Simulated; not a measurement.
**InGaN2 under changes of volume**

One of the cells (13.889 Å³/atom); the others are scaled copies at fixed shape and fractional positions:

```xyz
4
Lattice="3.3993 0.0000 0.0000 -1.6996 2.9439 0.0000 0.0000 0.0000 5.5516" Properties=species:S:1:pos:R:3 pbc="T T T"
In    0.0000    0.0000    5.5427
Ga    1.6996    0.9813    2.7500
N     0.0000    0.0000    3.3433
N     1.6996    0.9813    0.8084
```

The cell comes from a database or a generator and needn't be the stable form of this composition.

```yaml
Program: an electronic-structure code
Functional: PBEsol
Potentials_or_basis: all-electron LAPW, scalar-relativistic
Cutoff: 426 eV (chosen from the basis error)
Basis_error_allowed: 0.001 eV/atom
k_mesh: 9 × 9 × 5
Occupations: fermi-dirac, width 0.05 eV
Spin: no spin polarisation
```

```csv
volume (Å³/atom),energy over the lowest point (meV/atom),pressure (GPa),gap on the mesh (eV),largest force (eV/Å)
13.056,?,?,?,?
13.333,0.00,0.8,0.37,0.138
13.611,1.41,-2.4,0.28,0.073
13.889,8.03,-5.2,0.19,0.062
14.167,19.26,-7.7,0.11,0.080
14.444,34.58,-9.9,none,0.109
14.722,53.52,-11.9,none,0.156
```

**Question.** What does the run at 13.056 Å³/atom give?

**Answer.** Energy over the lowest point 4.42 meV/atom; pressure 4.4 GPa; gap on the mesh 0.46 eV; largest force 0.209 eV/Å.

Worked out: A Birch-Murnaghan fit of order 3 (a polynomial in V^(-2/3)) to the other rows has its minimum at 13.40 Å³/atom with B0 = V·E''(V) = 159 GPa and B' = 4.8 at fixed shape and positions, which overstates the stiffness. It gives 4.47 meV/atom at 13.056 Å³/atom, against the run's 4.42, and -dE/dV = 4.4 GPa, against 4.4.

Energies are extrapolated to zero smearing.

Caveats: spin-orbit coupling is left out, which moves the levels of the heavy elements (some runs).

A gap of «none» marks a metal or a gap under the smearing width.

The runs don't all hold the same shells in valence.

Time and hardware: 7 timed runs behind this (PBEsol single point; inputs of 4 atoms) needed 40 to 46 s of wall time each (median 41 s), on 2 threads of Arm Neoverse V2. Launch command: `dft run input.yaml --threads 2 --pin off --max-ram 8192MiB --backend cpu --events-out ev --progress --plain --runs-dir out`. The hosts were shared, so the times are rough. The program was a development build.
